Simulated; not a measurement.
Computed with DFT PBE, scalar-relativistic, plane waves, PAW. Settings: cutoff 420 eV, Γ-centred meshes no coarser than 0.19 Å⁻¹ for metals and 0.3 Å⁻¹ for insulators (2π included), Gaussian smearing.

These are static lattice energies at zero pressure. Larger cells and other orderings weren't all tried, so the list isn't exhaustive. The k mesh leaves about 4 meV/atom of noise in metals. No run is spin-polarised.

26 distinct structures were compared, and only named types are asked about.

(1) Which is lower for Ti, the dhcp or the hcp structure, and by how much?

(2) Which is lower for Ti, the hcp or the bcc structure, and by how much?

(3) Which is lower for Ti, the fcc or the samarium (9R) structure, and by how much?

Results:

(1) The hcp structure, by 43 meV/atom. It takes 17.4 Å³/atom against 17.5.

(2) The hcp structure, by 110 meV/atom. It takes 17.4 Å³/atom against 17.2.

(3) The samarium (9R) structure, by 33 meV/atom. It takes 17.4 Å³/atom against 17.4.

Cost: 51 of the runs behind this (PBE cell relaxation) took 2.7 s to 12 min of wall time each (median 42 s), on 1 to 8 threads of various AMD EPYC, Arm Neoverse and Intel Xeon processors (where recorded). Some hosts were shared with other jobs. The program was a development build.
